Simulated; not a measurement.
**AgPt₃: pressure against volume**

AgPt₃, Pm-3m, a = 3.969 Å. The structure is a COD entry; whether it is the stable form wasn't checked. The program: r2SCAN, PAW, 500 eV, Γ-centred 10×10×10 mesh on 4 atoms, Gaussian smearing 0.10 eV; no spin polarisation. Symmetry fixes shape and atoms, so the cell is only scaled; pressure is positive in compression.

| V (Å³/atom) | P (GPa) |
| --- | --- |
| 13.752 | ? |
| 14.221 | 27.00 |
| 14.690 | 16.20 |
| 15.159 | 7.31 |
| 15.628 | 0.00 |
| 16.096 | -6.03 |
| 16.565 | -10.98 |
| 17.190 | -16.19 |

Q: Take V0 = 15.628 Å³/atom, fit the third-order Birch–Murnaghan form to the other rows, and predict the missing pressure.

A: With the Eulerian strain f = ½[(V0/V)^(2/3) − 1] and y = P/[3f(1 + 2f)^(5/2)], the form is the line y = B0 + 1.5 B0 (B0′ − 4) f. Rows (f, y): 0.03246, 236.9; 0.02106, 231.3; 0.01026, 225.7; -0.00974, 216.8; -0.01904, 211.8; -0.03077, 205.6. Means f = 0.0007050, y = 221.35; Σ(Δf)² = 0.003004, ΣΔfΔy = 1.470; the slope is their ratio. y = 221.0 + 489.3 f GPa, so B0 = 221.0 GPa and B0′ = 4 + 2 × (489.3)/(3 × 221.0) = 5.48. At V = 13.752, f = 0.04450, y = 242.77 and P = 40.11 GPa. The run gave 40.10 GPa, so the fit is 0.01 GPa too high, within the rms miss on the fitted rows (0.01 GPa).

Spin–orbit coupling is left out, which can shift energies with elements as heavy as these.

Wall-clock times with 4 atoms in the input, where recorded: r2SCAN single point (7 runs), 18 to 24 s each; r2SCAN cell relaxation, 82 s. They ran on one thread of Arm Neoverse V1. Launch command: `dft run input.yaml --threads 1 --pin off --max-ram 2560MiB --backend cpu --events-out ev --progress --plain --runs-dir out`. Each time covers all that its run computed. The hosts were shared, and the program was a development build.
